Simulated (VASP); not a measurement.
Input of a VASP 6.6.1 run:

INCAR

```
SYSTEM = GaNi
ALGO = Normal
EDIFF = 1E-8
ENCUT = 520
GGA = PE
ISIF = 2
ISMEAR = -1
LASPH = .True.
LCHARG = .False.
LEFG = .True.
LREAL = .False.
LWAVE = .False.
NBANDS = 18
NELM = 100
PREC = Accurate
SIGMA = 0.05
```

KPOINTS

```
k-points
0
Gamma
  14 14 14
  0 0 0
```

The input POSCAR:

```
GaNi
1.0
    2.8966384033      0.0000000000      0.0000000000
    0.0000000000      2.8966384033      0.0000000000
    0.0000000000      0.0000000000      2.8966384033
Ga Ni
1 1
Direct
    0.0000000000      0.0000000000      0.0000000000
    0.5000000000      0.5000000000      0.5000000000
```

Potentials or basis: VASP PAW PBE potentials, release 64 (Ga_d, Ni).

The run is started by

```bash
$ cat potpaw_PBE.64/Ga_d/POTCAR potpaw_PBE.64/Ni/POTCAR > POTCAR
$ mpirun -np 1 vasp_std > vasp.out
```

(1) Predict the pressure.

(2) Predict the band gap on the k mesh.

Results:

(1) 3.9 GPa.

(2) none (metal or under the smearing width).

Timing: the VASP run behind this (2 atoms in its input) took 48 s (wall time) on one MPI rank of Intel Xeon Platinum 8375C (Ice Lake). The host was shared, so the time is rough.
